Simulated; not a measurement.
All numbers below come from DFT PBE, scalar-relativistic, plane waves, PAW. All cells share a 420 eV cutoff and Γ-centred k meshes spaced at most 0.3 Å⁻¹ (0.19 for metals, 2π included).

Temperature and zero-point effects are left out. Larger cells and other orderings weren't all tried, so the list isn't exhaustive. For metals, differences of a few meV/atom aren't resolved. No run is spin-polarised.

4 distinct structures were compared, and only named types are asked about.

Q: Which is lower for ZnAs₂, the cubic Laves (C15) or the cadmium chloride structure, and by how much?

A: The cadmium chloride structure, by 260 meV/atom. It takes 19.8 Å³/atom against 20.4.

Cost: 6 of the runs behind this (PBE cell relaxation) took 3.1 s to 12 min of wall time each (median 72 s), on 1 to 4 threads of various Arm Neoverse and Intel Xeon processors (where recorded). Some shared hosts; development build.
